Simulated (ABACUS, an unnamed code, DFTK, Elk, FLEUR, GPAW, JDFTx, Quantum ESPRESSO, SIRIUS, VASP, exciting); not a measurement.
**HfC: programs and potentials compared**

```
CELL_PARAMETERS angstrom
0.00000 2.32500 2.32500
2.32500 0.00000 2.32500
2.32500 2.32500 0.00000
ATOMIC_POSITIONS crystal
Hf 0.50000 0.50000 0.50000
C 0.00000 0.00000 0.00000
```

Alike in all runs: task equation of state; functional PBEsol; k mesh 10 × 10 × 10; occupations fermi-dirac, width 0.05 eV; no spin polarisation; no spin-orbit coupling.

```tsv
program and potentials	plane-wave cutoff (eV)	notes	equilibrium volume (Å³/atom)	bulk modulus (GPa)
SIRIUS, all-electron FP-LAPW, apw+lo standard	-	-	12.23	247.5
ABACUS, PseudoDojo NC SR 0.4.1 PBEsol standard, plane waves	1116	-	12.25	251.3
DFTK, PseudoDojo SR PBEsol 0.4.1 standard (PBEsol)	1116	-	12.25	251.2
Quantum ESPRESSO, GBRV 1.5 PBEsol	612	-	12.26	252.5
GPAW, PAW data sets generated for this functional	800	-	12.31	253.4
FLEUR, all-electron, FLAPW	-	-	12.23	247.7
VASP, PBE PAW files C, Hf_pv, 520 eV	520	potentials made for PBE	12.21	254.3
exciting, all-electron LAPW+lo, shipped species files, valence relativity iora*	-	-	12.23	247.6
JDFTx, PseudoDojo-SR-PBEsol-0.4.1-standard with smoothed tails	1116	-	12.25	251.2
unnamed code, all-electron LAPW, scalar-relativistic	-	-	12.23	248.1
Elk, all-electron APW+lo, large basis	-	-	12.23	248.0
SIRIUS, PseudoDojo 0.4.1 PBEsol standard (scalar relativistic)	1127	-	12.25	251.2
```

The equilibrium volume spans 12.21 (VASP, PBE PAW files C, Hf_pv, 520 eV) to 12.31 Å³/atom (GPAW, PAW data sets generated for this functional), with all-electron results at 12.23. The bulk modulus spans 247.5 (SIRIUS, all-electron FP-LAPW, apw+lo standard) to 254.3 GPa (VASP, PBE PAW files C, Hf_pv, 520 eV), with all-electron results at 247.5 to 248.1.

Differences between rows come from potentials, basis sets and numerical settings, since the functional is the same but for its coding. Runs on potential files found faulty are left out.

Run times (inputs of 2 atoms): PBEsol equation of state in the unnamed code, 76 s on one thread. The hosts were shared, and the unnamed code was a development build. Quantum ESPRESSO was version 7.5.
